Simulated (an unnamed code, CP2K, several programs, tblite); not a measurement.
Energy against volume for an 8-atom cell of BaAg₂GeSe₄ started from a crystallographic database, at fixed shape and fractional coordinates, computed by several methods (PBE and r2SCAN, where shown, with plane waves in the unnamed code); the cell shown is that of r2SCAN. With free coordinates or axes held, a curve is too stiff, and on another method's shape its minimum isn't the method's own volume. Space group I222 (No. 23), orthorhombic; conventional cell a = 7.043 Å, b = 7.398 Å, c = 8.330 Å, 27.13 Å³ an atom. Ba is surrounded by 8 Se at 3.42–3.44 Å; Ag is surrounded by 4 Se at 2.58–2.97 Å; Ge is surrounded by 4 Se at 2.37 Å; Se is surrounded by 1 Ge at 2.37 Å and 2 Ag at 2.58–2.97 Å and 2 Ba at 3.42–3.44 Å. (Simulation; spin polarisation is off.) Energies count from each curve's lowest point; fits are third-order Birch-Murnaghan.

```cif
data_structure
_symmetry_space_group_name_H-M 'P 1'
_symmetry_Int_Tables_number 1
_cell_length_a 6.5905
_cell_length_b 6.5905
_cell_length_c 6.5905
_cell_angle_alpha 115.400
_cell_angle_beta 111.708
_cell_angle_gamma 101.607
_cell_volume 217.04
loop_
_atom_site_label
_atom_site_type_symbol
_atom_site_fract_x
_atom_site_fract_y
_atom_site_fract_z
_atom_site_occupancy
Ba1 Ba 0.00000 0.00000 0.00000 1
Ag1 Ag 0.68251 0.18251 0.50000 1
Ag2 Ag 0.31749 0.81749 0.50000 1
Ge1 Ge 0.50000 0.50000 0.00000 1
Se1 Se 0.85030 0.85494 0.38098 1
Se2 Se 0.47396 0.46932 0.61902 1
Se3 Se 0.14970 0.53068 0.00465 1
Se4 Se 0.52604 0.14506 0.99535 1
```

light PBE (260 eV, its own mesh), on the shape of the cell shown:
```
V (Å³/atom)  E (meV/atom)
     24.960         67.51
     26.045         30.81
     27.130          0.00
     28.215          7.10
     29.300         10.18
     30.386         35.03
```
The points scatter about a smooth fit, as a low cutoff and a light mesh can make them, so no fit is quoted.

PBE/SZV (CP2K), on the shape of the cell shown:
```
V (Å³/atom)  E (meV/atom)
     23.874        325.00
     25.502        164.07
     27.130         66.80
     28.758         16.21
     30.386          0.00
```
The lowest point is an end point, so the minimum isn't bracketed.

r2SCAN, on the shape of its own relaxed cell:
```tsv
V (Å³/atom)	E (meV/atom)
25.502	18.50
26.316	4.34
27.130	0.00
27.944	3.94
28.758	14.85
```
V₀ = 27.13 Å³ an atom and B₀ = 54 GPa.

GFN2-xTB (tblite), on the shape of the cell shown, as a cluster of 64 atoms at the zone centre:
```tsv
V (Å³/atom)	E (meV/atom)
23.874	105.03
25.502	36.43
27.130	7.77
28.758	0.00
30.386	10.09
```
The points scatter about a smooth fit, so no fit is quoted.

Question: PBE/DZVP (CP2K), on the shape of the cell shown, gives
```
V (Å³/atom)  E (meV/atom)
     23.874        137.46
     25.502         47.27
     27.130          6.07
     28.758          0.00
     30.386         19.15
```
What equilibrium volume and bulk modulus follow?

Answer: V₀ = 28.27 Å³ an atom and B₀ = 47 GPa.

Wall-clock times, where recorded: PBE single point in the unnamed code (6 runs, 8 atoms), 1.8 to 4.4 s each on 2 threads; r2SCAN single point in the unnamed code (5 runs, 8 atoms), 28 to 36 s each on 2 threads. They ran on Arm Neoverse V1. The hosts were shared with other jobs. The unnamed code was a development build.
